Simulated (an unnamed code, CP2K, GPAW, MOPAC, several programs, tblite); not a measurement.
## ZnGa2S4 (I-4) from semi-empirical methods to plane-wave DFT

ZnGa2S4 (I-4) from a database of computed structures, relaxed with r2SCAN in the unnamed code, was computed with several methods. The symmetry is I-4 (No. 82, tetragonal); a = 5.313 Å, c = 10.394 Å in the conventional setting, 20.95 Å³ an atom. Zn has 4 S at 2.34 Å; Ga has 4 S at 2.28 Å; Ga has 4 S at 2.29 Å; S has 2 Ga at 2.28–2.29 Å and 1 Zn at 2.34 Å. Calculated for a static, non-magnetic cell.

```
CELL_PARAMETERS angstrom
-2.65626 2.65626 5.19680
2.65626 -2.65626 5.19680
2.65626 2.65626 -5.19680
ATOMIC_POSITIONS crystal
Zn 0.25000 0.75000 0.50000
Ga 0.00000 0.00000 0.00000
Ga 0.75000 0.25000 0.50000
S 0.37892 0.37020 0.50926
S 0.62980 0.13906 0.00872
S 0.86094 0.86966 0.49074
S 0.13034 0.62108 0.99128
```

Gaps and times are for a single point on this cell; volume and bulk modulus come from each method's own relaxation or energy curve at fixed shape, which is too stiff where a cell has free coordinates or axes. Times are rough, from shared hosts (Arm Neoverse V1), and each method has its own mesh and cell size. A double dagger marks a value from a curve with shape and coordinates held. PM6 (MOPAC), PM7 (MOPAC), GFN1-xTB (tblite), GFN2-xTB (tblite) treat a cluster of cells at its zone centre, which samples few k points: where these miss a band edge, the gap comes out too large for that reason alone. Gaps from k meshes are read at a limited set of points (mesh, symmetry points, PBE's band edges), so each method's own least gap may be somewhat smaller. xTB and the PM methods were fitted mostly to molecules, and can miss a solid's gap by electronvolts. Minimal bases can be far off for gaps. GLLB-SC's gap includes the derivative discontinuity. d marks a direct gap, i an indirect one (no mark: not told apart), a dash a value that wasn't computed or didn't pass its checks.

```tsv
method	kind	gap (eV)	own volume (Å³/atom)	bulk modulus (GPa)	atoms computed	processor time
GFN1-xTB (tblite)	tight binding	1.58	21.99‡	68‡	56	
GFN2-xTB (tblite)	tight binding	2.44	22.40‡	52‡	56	
light PBE (260 eV, its own mesh)	light plane-wave	2.42 d	–	–	7	7.8 s
PM7 (MOPAC)	semi-empirical	6.31	21.46‡	113‡	56	
PM6 (MOPAC)	semi-empirical	4.92	–	–	56	
PBE/SZV (CP2K)	small basis	2.08 d	21.36‡	85‡	7	
PBE	semilocal	2.40 d	21.64	68‡	7	57 s
PBE/DZVP (CP2K)	small basis	2.36 d	21.70‡	68‡	7	
GLLB-SC (GPAW)	model potential	3.99	–	–	7	
r2SCAN	semilocal	2.93 d	20.95	79‡	7	120 s
```

Against r2SCAN (2.93 eV) the nearest gap at the points sampled is that of GFN2-xTB (tblite) (-0.49 eV) and the farthest that of PM7 (MOPAC) (+3.38 eV). r2SCAN is only a yardstick of convenience: semilocal gaps usually lie below measured ones, which GLLB-SC and hybrids aim to mend.

Volumes against r2SCAN's: PBE +3.3 %.

The runs are scalar-relativistic, without spin-orbit coupling.
